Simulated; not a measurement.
## Scaling over cards: PBE, all-electron LAPW, a 1×1×2 supercell of La2Bi (I4/mmm), atoms displaced at random by about 0.04 Å along each cell vector

The runs below are of the program on a node with eight NVIDIA H100 80GB cards and 96 AMD EPYC 7R13 cores, one at a time and with no other job on the machine; times are wall-clock times from launch to exit. Times and memory are rounded to two significant figures, and ratios are formed from the unrounded values. A row is a single run, so small differences between rows aren't established. Precision is the program's default, which can work at lower precision in parts of a run. Card memory is the largest of readings taken every 0.4 s, so short peaks can be missed, and it isn't given for runs under about 3 s. It shows what a run took, which needn't be the least that it can run in: the program holds more work at once where threads and free memory allow.

Commands are shown without the flags for output files and display.

* atoms: 12
* electrons in bands: 380
* cell volume: 414.1 Å³
* cutoff (chosen by the program): 183 eV
* k mesh: 4×4×3
* k points solved: 26
* symmetry operations used (translations within a supercell counted): 1
* plane waves at Γ: 2345
* dense FFT grid: 30×48×30
* bands at the start: 228
* spin: none
* first density: superposed atoms

Input used:

```yaml
crystal:
  lattice:
    - [-2.350039, 2.350039, 9.373930]
    - [2.350039, -2.350039, 9.373930]
    - [4.700078, 4.700078, -18.747860]
  atoms:
    - { symbol: La, position: [0.005063, 0.504391, 0.247329] }
    - { symbol: La, position: [0.500010, -0.000269, 0.251006] }
    - { symbol: La, position: [0.680571, 0.679302, -0.001489] }
    - { symbol: La, position: [0.320732, 0.326123, -0.000184] }
    - { symbol: Bi, position: [0.862477, 0.852002, -0.003466] }
    - { symbol: Bi, position: [0.139369, 0.135391, 0.001847] }
    - { symbol: La, position: [0.004879, 0.496853, 0.750454] }
    - { symbol: La, position: [0.498511, 0.000398, 0.748739] }
    - { symbol: La, position: [0.676952, 0.684453, 0.501457] }
    - { symbol: La, position: [0.326953, 0.317557, 0.500940] }
    - { symbol: Bi, position: [0.858747, 0.861895, 0.499514] }
    - { symbol: Bi, position: [0.137914, 0.134413, 0.497806] }
kpoints:
  mp_grid: { grid: [4, 4, 3] }
hamiltonian:
  xc: pbe
  pseudopotentials: { kind: all_electron, lapw: {} }
scf:
  occupations: { method: gaussian, width: 0.1 }
output: { eigenvalues: true }
```

Commands:

```bash
dft run input.yaml --backend cuda --devices 1
dft run input.yaml --backend cuda --devices 2
dft run input.yaml --backend cuda --devices 4
```

```csv
cards,wall time,speed-up,efficiency,SCF clock,outside it,speed-up on the SCF clock,CPU time,SCF iterations,fullest card (GiB),threads,the cards share
1,14 s,1.0,100 %,11 s,2.3 s,1.0,3.7 min,15,37,96,
2,10 s,1.3,66 %,7.5 s,2.9 s,1.5,2.6 min,15,26,2×48,k points
```

The SCF clock is the program's own. It runs from the start of the first SCF loop to the final result and holds forces, stress, later SCFs and response steps. Outside it lie start-up, exit and the set-up ahead of the first loop, which depends on the cell and the method.

LAPW's cutoff and plane waves are those at the start; the program can enlarge the basis.

Threads written as a×b are a pools of b host workers, as the log lists them; the log's own count of threads can differ.

Speed-up and efficiency count from the run on 1 card. What limits the scaling wasn't traced. The host workers change with the cards, so the speed-up needn't be that of the cards alone.

**Question.** What is the wall time on 4 cards?

**Answer.** It took 10 s, a speed-up of 1.4 and an efficiency of 34 %, with 2.0 min of CPU time. Of the wall time 5.9 s is on the SCF clock and 4.1 s outside. The cards share k points, with 4 pools of 24 host workers by the log's list (its own count of threads can differ). The time outside the SCF clock takes 41 % of this run and doesn't shrink with the cards; on the SCF clock alone the speed-up is 1.9. A larger job can scale differently.
